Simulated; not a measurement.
A sound run on TiCo3 (Pm-3m), total moment held at 0.85 μB (DFT, PBEsol, PAW with the program's default frozen-core files, scalar-relativistic):

```yaml
crystal:
  lattice:
    - [3.571, 0.0, 0.0]
    - [0.0, 3.571, 0.0]
    - [0.0, 0.0, 3.571]
  atoms:
    - { symbol: Ti, position: [0.0, 0.0, 0.0], spin: -0.109 }
    - { symbol: Co, position: [0.0, 0.5, 0.5], spin: 0.32 }
    - { symbol: Co, position: [0.5, 0.0, 0.5], spin: 0.32 }
    - { symbol: Co, position: [0.5, 0.5, 0.0], spin: 0.319 }
magnetization:
  spin_polarized: true
  initial_magnetization: 0.85
  spin_locking: { lock_magnetization: hard }
kpoints:
  mp_grid: { grid: [10, 10, 10] }
scf:
  occupations: { method: fermi_dirac, width: 0.05 }
  lower_state_search: "off"
hamiltonian:
  xc: pbesol
  pseudopotentials: { kind: paw }
output:
  forces: true
  stress: true
  eigenvalues: true
```

It converged in 18 iterations. Site moments (μB): Ti1 -0.10, Co2 0.33, Co3 0.33, Co4 0.33. Cell moment 0.85 μB. Pressure -7.85 GPa.

The input is then changed, output keys apart:

```diff
+basis:
+  ecutwfc: "40.4 Ry"
```

**Question.** How does the run end?

**Answer.** The calculation finished and met its thresholds. Free energy -17754.0195 eV against -17754.0119 eV, cell moment 0.85 μB, pressure -7.87 GPa.
```
Warning: output.stress: scf.convergence.dr2_threshold = 1e-7 eV (the SCF's general default) is looser than the 4e-10 eV advised for a printed stress (1e-10 eV for each atom of the cell: 4). What an SCF threshold leaves in a stress goes as its square root, and in the free energy as the threshold itself, and one threshold admits the most on a small cell: of the crystals measured, under no hybrid fun …
Engine: dft
Pseudopotentials: kind: paw
Pseudopotential: Ti, paw, valence charge 12, recommended cutoff 420 eV (normal), Ti.paw
Pseudopotential: Co, paw, valence charge 17, recommended cutoff 420 eV (normal), Co.paw
Functional definition: PBEsol
  exchange = pbesol_x
  correlation = pbesol_c
Crystal: 4 atoms, lattice volume = 45.538 Å³
Basis set: ecut = 549.6700021689576 eV, 1357 PW (Γ), exchange–correlation on 60×60×60 points (8 copies of the dense FFT grid, shifted against one another)
Bands: 39, of which v1, the nominal top of the filled ones, is band 32 counted from 1 (31 counted from 0)
Symmetry: 16 space group operations
Space group: P4/mmm (ITA 123), of the structure as read, at distance tolerance 3.6e-5 Å
Magnetic group: BNS 123.339 (UNI 999), of the structure as read, at distance tolerance 3.6e-5 Å
k-points: 126 of 1000
[...]
  atom   1  Ti    -0.00000000    -0.00000000     0.00000000
  atom   2  Co     0.00000000    -0.00000000     0.00000000
  atom   3  Co     0.00000000    -0.00000000     0.00000000
  atom   4  Co     0.00000000     0.00000000     0.00000000
  max |Σ_I F_I| component: 3.02e-28 eV/Å
--- Stress (GPa, compression-positive) ---
       -7.871596       0.000000       0.000000
        0.000000      -7.871596       0.000000
        0.000000       0.000000      -7.871713
  P = ⅓ Tr σ = -7.8716 GPa (-78.716 kbar)
--- Band table (eV; the first three rows and the last of 252) ---
  k-point 0 ↑: bands = ["-76.4602", "-76.4140", "-76.4139", "-39.9655", "-39.9654", "-39.9654", "-39.8070", "-39.8070", "-39.8070", "-39.7658", "-39.7658", "-39.7658", "-37.9591", "-14.3370", "-14.3370", "-14.3370", "10.0214", "13.7101", "13.7101", "14.0797", "14.5633", "14.5633", "14.5633", "16.7734", "16.7734", "16.7734", "17.8273", "17.8274", "18.3771", "18.6573", "18.6573", "18.6574", "20.6159 …
  k-point 1 ↑: bands = ["-76.4591", "-76.4150", "-76.4139", "-39.9629", "-39.9629", "-39.9616", "-39.8078", "-39.8078", "-39.8072", "-39.7715", "-39.7675", "-39.7675", "-37.9572", "-14.3436", "-14.3373", "-14.3373", "10.1569", "13.7637", "13.7948", "14.1328", "14.6103", "14.6194", "14.6194", "16.7180", "16.8104", "16.8104", "17.7732", "17.8360", "18.3244", "18.4299", "18.4299", "18.6575", "20.1902 …
  k-point 2 ↑: bands = ["-76.4563", "-76.4178", "-76.4139", "-39.9560", "-39.9560", "-39.9504", "-39.8103", "-39.8103", "-39.8078", "-39.7874", "-39.7718", "-39.7718", "-37.9522", "-14.3611", "-14.3381", "-14.3381", "10.5543", "13.8717", "14.0347", "14.2937", "14.7468", "14.7869", "14.7869", "16.5589", "16.9089", "16.9089", "17.6184", "17.8534", "17.8937", "17.8937", "18.1703", "18.6579", "19.1479 …
  k-point 125 ↓: bands = ["-76.0383", "-76.0383", "-76.0383", "-39.6404", "-39.5472", "-39.5472", "-39.5472", "-39.3928", "-39.3928", "-39.3770", "-39.3770", "-39.3770", "-38.0448", "-14.4749", "-14.4749", "-14.4749", "13.8035", "13.8035", "13.8035", "14.6251", "16.6528", "16.6528", "16.6528", "17.0482", "17.0482", "17.0482", "17.2745", "17.2745", "18.0179", "18.7871", "18.7871", "18.7871", "18.86 …
```

Timing: of two timed runs behind this (inputs of 4 atoms), the shorter took 25 s of wall time and the longer 43 s, on 2 threads of Arm Neoverse V1. Launch command: `dft run input.yaml --threads 2 --pin off --max-ram 6144MiB --backend cpu --events-out ev --progress --plain --runs-dir out`. The hosts were shared, so the times are rough. The program was a development build.
